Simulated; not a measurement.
## LiAg: where the heat goes in a short trajectory

Theory: DFT PBEsol, scalar-relativistic, plane waves, PAW. The runs took a 420 eV cutoff, a shifted (0.5, 0.5, 0.5 steps) 2×2×2 mesh and Fermi–Dirac smearing (0.05 eV). The mesh is coarse. No spin polarisation.

16 atoms start on the lattice sites below (V = 256.9 Å³, 1.01 times the source cell's; static pressure -3.44 GPa, largest force component 0.00 eV/Å) with velocities drawn for 450 K; constant energy, fixed cell, 48 steps of 1.5 fs.

```
Li Ag
1.0
     0.00000    0.00000   -6.35705
     0.00000   -6.35705    0.00000
    -6.35705    0.00000    0.00000
Li Ag
8 8
Direct
  0.50000 0.50000 0.50000
  0.00000 0.50000 0.50000
  0.50000 0.00000 0.50000
  0.00000 0.00000 0.50000
  0.50000 0.50000 0.00000
  0.00000 0.50000 0.00000
  0.50000 0.00000 0.00000
  0.00000 0.00000 0.00000
  0.25000 0.25000 0.25000
  0.75000 0.25000 0.25000
  0.25000 0.75000 0.25000
  0.75000 0.75000 0.25000
  0.25000 0.25000 0.75000
  0.75000 0.25000 0.75000
  0.25000 0.75000 0.75000
  0.75000 0.75000 0.75000
```

```
t (fs) T (K) kinetic energy (meV/atom) potential energy over the first frame (meV/atom) P with the kinetic part (GPa)
   0.0    450                       54.5                                               0.0                          -3.05
   4.5    437                       53.0                                               1.6                          -3.02
   9.0    401                       48.6                                               5.9                          -2.95
  13.5    350                       42.5                                              12.1                          -2.85
  18.0    296                       35.9                                              18.7                          -2.74
  22.5    252                       30.5                                              24.1                          -2.64
  27.0    225                       27.3                                              27.3                          -2.57
  31.5    220                       26.7                                              27.9                          -2.54
  36.0    233                       28.2                                              26.4                          -2.53
  40.5    253                       30.6                                              23.9                          -2.54
  45.0    270                       32.7                                              21.8                          -2.55
  49.5    275                       33.4                                              21.2                          -2.54
  54.0    264                       32.0                                              22.5                          -2.49
  58.5    236                       28.7                                              25.9                          -2.41
  63.0    197                       23.9                                              30.6                          -2.31
  67.5    154                       18.7                                              35.9                          -2.20
  72.0    114                       13.9                                              40.7                          -2.10
```

T counts 3N − 3 degrees of freedom. Means over every step of the second half, not only the rows shown: T = 226 K, kinetic energy 27.4 meV/atom, potential energy 27.1 meV/atom, P = -2.41 GPa.

Task: Does the potential energy follow equipartition for harmonic vibrations?

Result: In a harmonic crystal each vibration holds as much potential as kinetic energy on average, here 27.4 meV/atom. The run has 27.1, a ratio of 0.99. That is near one, as for a crystal vibrating about its sites. At constant energy a start from the lattice sites hands about half of the kinetic energy to the potential, so T should settle near 225 K. So short a run gives a rough mean. Electronic entropy is part of the potential energy at this smearing.

Task: Split the rise of pressure into the kinetic part and the rest. Can a thermal Grüneisen parameter be estimated?

Result: The program counts the kinetic part as N k_B T/V = 0.19 GPa. The pressure lies 1.02 GPa over the static one in all, so the forces add 0.83 GPa. For a harmonic mode with ω ∝ V^(−γ) and an amplitude that scales with the cell, the forces add (2γ − 2/3)U/V, which needs no equipartition; when U equals the kinetic energy K, this and the kinetic part 2K/(3V) sum to the Mie–Grüneisen γE_th/V. With U = N × 27.1 meV, γ = 1/3 + V ΔP_forces/(2U) = 1.86, for harmonic vibrations a mean over the modes weighted by their potential energy, for uniform scaling of the cell (in a layered or otherwise anisotropic crystal this differs from γ under hydrostatic pressure). Most solids fall between 1 and 3, and tetrahedral, framework and layered ones often lower; anharmonic motion and pressure swings in a cell of 16 atoms make this value uncertain by tenths or more. The mean pressure differs by 0.2 GPa between the two halves of this window, worth 0.4 in γ, so slow motion isn't averaged out and the value is a rough guess.

Cost: 1 run of about 11 core-minutes (earlier runs that led there not counted), on Arm Neoverse N1 (shared hosts).